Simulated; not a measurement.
# NdN: band structure with PBEsol

NdN:

```
Nd N
1.0
     0.00000    2.56600    2.56600
     2.56600    0.00000    2.56600
     2.56600    2.56600    0.00000
Nd N
1 1
Direct
  0.50000 0.50000 0.50000
  0.00000 0.00000 0.00000
```

- Program: an electronic-structure code
- Task: band structure
- Functional: PBEsol
- Potentials or basis: built-in PAW
- Cutoff: 420 eV (not typed: the program's choice for these potentials)
- k mesh: 7 × 7 × 7
- Occupations: fermi-dirac, width 0.05 eV
- Spin: non-collinear spin, ferromagnetic start, spin-orbit coupling
- Starting moments: [[3.0, 0.0, 0.0], [0.0, 0.0, 0.0]] μB
- Path: [["G", "X", "W", "K", "G", "L", "U", "W", "L", "K"], ["U", "X"]]
- Points for each segment of the path: 14

```json
{"Pressure": "-9.9 GPa", "Band gap on the k mesh": "none (metal or under the smearing width)", "Net moment": "2.87 μB per cell", "Absolute moment": "3.27 μB per cell"}
```

Stress tensor (GPa, compression positive):
```
 -9.60   0.00   0.00
  0.00 -10.00   0.00
  0.00   0.00 -10.00
```

Levels at the corners of the path, in eV from the Fermi level:
```
point  band 15  band 16  band 17  band 18  band 19  band 20  band 21  band 22  band 23  band 24
    Γ    -1.24    -1.21    -0.12    -0.10    -0.02     0.18     1.43     1.49     1.58     1.60
    X    -0.81    -0.78    -0.67    -0.36    -0.14    -0.06     0.00     0.30     0.57     1.08
    W    -1.21    -1.08    -0.37    -0.36     0.06     0.08     0.32     0.41     0.58     1.56
    K    -1.20    -1.12    -0.37    -0.36    -0.05     0.15     0.31     0.49     0.59     1.19
    Γ    -1.24    -1.21    -0.12    -0.10    -0.02     0.18     1.43     1.49     1.58     1.60
    L    -2.67    -2.66    -0.38    -0.35    -0.12     0.16     0.32     0.40     0.55     1.56
    U    -1.20    -1.12    -0.37    -0.36    -0.05     0.15     0.31     0.49     0.59     1.19
    W    -1.21    -1.08    -0.37    -0.36     0.06     0.08     0.32     0.41     0.58     1.56
    L    -2.67    -2.66    -0.38    -0.35    -0.12     0.16     0.32     0.40     0.55     1.56
    K    -1.20    -1.12    -0.37    -0.36    -0.05     0.15     0.31     0.49     0.59     1.19
    U    -1.20    -1.12    -0.37    -0.36    -0.05     0.15     0.31     0.49     0.59     1.19
    X    -0.81    -0.78    -0.67    -0.36    -0.14    -0.06     0.00     0.30     0.57     1.08
```

Moments on the atoms (μB; x, y, z):
```
Nd   2.70  0.00  0.00
N   -0.11  0.00  0.00
```

Wall time 57 s on 2 threads of Arm Neoverse N1, with other jobs on the host, peak memory 0.49 GiB.

Caveat: the magnetic or orbital state may not be the lowest; the pressure holds a Pulay correction of +0.3 GPa for the finite cutoff; without U or exact exchange the f levels are misplaced, which can close gaps and shift moments and volumes; the PAW data sets come from PBE, with cores solved anew for the run's functional, which leaves a small shift of forces and pressure; the thresholds are loose for stress. With open d or f shells a metallic result of PBEsol can be an artefact of self-interaction; +U or a hybrid may open a gap.
